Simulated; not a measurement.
Yb$_{5}$Sb$_{3}$: predicting SCF behaviour

The cell (16 atoms) is Yb$_{5}$Sb$_{3}$ as an experimental structure (space group P6_3/mcm). Source: COD entry 4002408, which need not be the ambient phase.

```xyz
16
Lattice="9.0366 0.0000 0.0000 -4.5183 7.8259 0.0000 0.0000 0.0000 6.9044" Properties=species:S:1:pos:R:3 pbc="T T T"
Yb    2.2781    0.0000    1.7261
Yb    1.1391    1.9729    5.1783
Yb   -1.1391    1.9729    1.7261
Yb    6.7585    0.0000    5.1783
Yb    3.3792    5.8530    1.7261
Yb   -3.3792    5.8530    5.1783
Sb    5.5177    0.0000    1.7261
Sb    2.7589    4.7785    5.1783
Sb   -2.7589    4.7785    1.7261
Sb    3.5189    0.0000    5.1783
Sb    1.7594    3.0474    1.7261
Sb   -1.7594    3.0474    5.1783
Yb    0.0000    5.2173    0.0000
Yb    4.5183    2.6086    3.4522
Yb    4.5183    2.6086    0.0000
Yb    0.0000    5.2173    3.4522
```

Atoms are numbered from 1 in the order listed.

Level of theory: development build ahead of 0.2.0, DFT, PBE+U, PAW, plane waves, scalar-relativistic.

```yaml
hubbard_term_dudarev_form: U − J = 6.7 eV on Yb f, on Löwdin-orthonormalised all-electron atomic orbitals
plane_wave_cutoff: 420 eV
k_point_mesh: 3×3×3 (Γ-centred)
occupations: Gaussian smearing, 0.1 eV
valence_electrons: 330
spin: collinear, starting moments Yb1 1.00, Yb2 1.00, Yb3 1.00, Yb4 -1.00, Yb5 -1.00, Yb6 1.00, Yb13 1.00, Yb14 1.00, Yb15 -1.00, Yb16 -1.00 μB
```

The starting density is a sum of atomic densities. β is the mixing step of the charge; the magnetisation has a step of its own, which the program sets unless it is named.

Spin–orbit coupling is left out, so orbital moments of the f shell are missing. The cell's symmetry can hold the f shell in a filling that isn't the lowest. A static U favours moments and orbital order; the result depends on U and need not be the measured state. Only one magnetic start was run, with no search, so the state need not be the lowest.

Default run: converged in 21 iterations, weakly magnetic, site moments Yb1 0.04, Yb2 0.04, Yb3 0.04, Yb4 0.04, Yb5 0.04, Yb6 0.04, Yb13 0.01, Yb14 0.01, Yb15 0.01, Yb16 0.01 μB, total 1.30 μB per cell, no gap on the k-mesh. The search for lower states is off, and runs that name a mixer don't switch to direct minimisation.

(1) Outcome with linear mixing, β 0.2, Kerker (limit 60 iterations)?

(2) Change to Anderson, β 1.0, history 12, no preconditioner (limit 60 iterations). Does it converge, and to what?

Results:

(1) Not converged after 60 iterations. The residual is still falling at the end, but too slowly: by 5.0 decades in 60 iterations (from 1.0e+01 to 1.1e-04 eV); the run has run out of iterations.

(2) Converged in 47 iterations: the same free energy.

Timing: 3 timed runs behind this (inputs of 16 atoms; 1 unconverged or failed) lasted 3.6 to 7.2 min of wall time each, on 2 threads (processor not recorded).
